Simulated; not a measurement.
# GeP: properties at the relaxed cell

An exercise on one series of results from a longer session: the logs are not shown, and one member is left open.

Computed with an electronic-structure code (DFT PBE, scalar-relativistic, plane waves, PAW, unless a step's input says otherwise).

**The structure to begin with**

The structure is tetragonal, space group I4mm (No. 107). The conventional cell has a = 3.567 Å, b = 3.567 Å, c = 5.742 Å, α = 90.00°, β = 90.00°, γ = 90.00°. Ge (site symmetry 4mm) has 5 P at 2.41 to 2.56 Å as nearest neighbours. P (site symmetry 4mm) has 5 Ge at 2.41 to 2.56 Å as nearest neighbours.

Structure file:

```
CELL_PARAMETERS angstrom
-1.78328 1.78328 2.87101
1.78328 -1.78328 2.87101
1.78328 1.78328 -2.87101
ATOMIC_POSITIONS crystal
Ge 0.00360 0.00360 0.00000
P 0.42340 0.42340 0.00000
```

This cell was relaxed beforehand with the same method: volume 18.26 Å³/atom, gap on the mesh none (metal).

The first run:

File input.yaml:

```yaml
crystal:
  lattice:
    - [-1.7832817394, 1.7832817394, 2.8710104159]
    - [1.7832817394, -1.7832817394, 2.8710104159]
    - [1.7832817394, 1.7832817394, -2.8710104159]
  atoms:
    - { symbol: Ge, position: [0.0035994767, 0.0035994767, 0.0] }
    - { symbol: P, position: [0.4234005233, 0.4234005233, 0.0] }
basis:
  ecutwfc: 420
kpoints:
  mp_grid: { grid: [16, 16, 16] }
  band_path:
    path:
      - [[0.0, 0.0, 0.0], [0.0, 0.0, 0.5], [0.25, 0.25, 0.25], [0.0, 0.5, 0.0], [0.0, 0.0, 0.0], [0.5, 0.5, -0.5], [0.34645181, 0.65354819, -0.34645181]]
      - [[-0.34645181, 0.34645181, 0.34645181], [0.0, 0.0, 0.0]]
      - [[0.0, 0.0, 0.5], [-0.19290363, 0.19290363, 0.5]]
      - [[0.5, 0.5, -0.19290363], [0.5, 0.5, -0.5]]
    npoints: 14
hamiltonian:
  xc: pbe
scf:
  occupations: { method: gaussian, width: 0.1 }
output:
  forces: true
  stress: true
  eigenvalues: true
  populations: true
  dos: { projected: true, de: 0.02, nscf_kmesh: { grid: [24, 24, 24] } }
  bader: true
```

Among the steps run: Electronic structure at the relaxed geometry; The cell as listed, for comparison; The listed cell with its atoms relaxed; Point at V/V0 = 0.97; The cell scaled to 1.03 of its volume; Point at V/V0 = 0.94; Point at V/V0 = 1.06; Volume × 0.91; The cell scaled to 1.10 of its volume; Point at V/V0 = 0.88.

One of the session's tables, all rows but one given; the rest of the session is left out.

It belongs to the step «Equation of state». 

| volume (Å³/atom) | energy above the lowest point (meV/atom) | pressure (GPa) |
| --- | --- | --- |
| 16.069 | 76.9 | 12.76 |
| 16.617 | ? | ? |
| 17.165 | 17.0 | 5.30 |
| 17.712 | 4.0 | 2.43 |
| 18.260 | 0.0 | 0.01 |
| 18.808 | 3.5 | -1.99 |
| 19.356 | 13.3 | -3.69 |
| 20.086 | 34.5 | -5.60 |

Q: Estimate the row for volume (Å³/atom) = 16.617 from the others.

Worked estimate for «energy above the lowest point (meV/atom)». A straight line through the neighbours (16.069, 76.9) and (17.165, 17.0) gives 76.9 + (17.0 − 76.9) × (16.617 − 16.069) / (17.165 − 16.069) = 46.9; a parabola fitted to 3 rows on both sides gives 41.3.

**Answer.** energy above the lowest point (meV/atom): 40.6; pressure (GPa): 8.66. In «energy above the lowest point (meV/atom)» the line misses by +6.3 and the parabola by +0.7.

Limits of these values: Warnings in the runs' records: stress scf threshold loose.

Wall time of the runs with 2 atoms in the input, where recorded: PBE cell relaxation, 27 s on 4 threads; PBE relaxation, 47 s on one thread; PBE single point (2 runs), 32 s to 2 min each on one thread; PBE fixed-volume relaxation (7 runs), 1.8 to 2.5 min each on one thread. They ran on Intel Xeon at 2.3 GHz (where recorded). This isn't a like-for-like benchmark. Some hosts were shared, and the program was a development build.
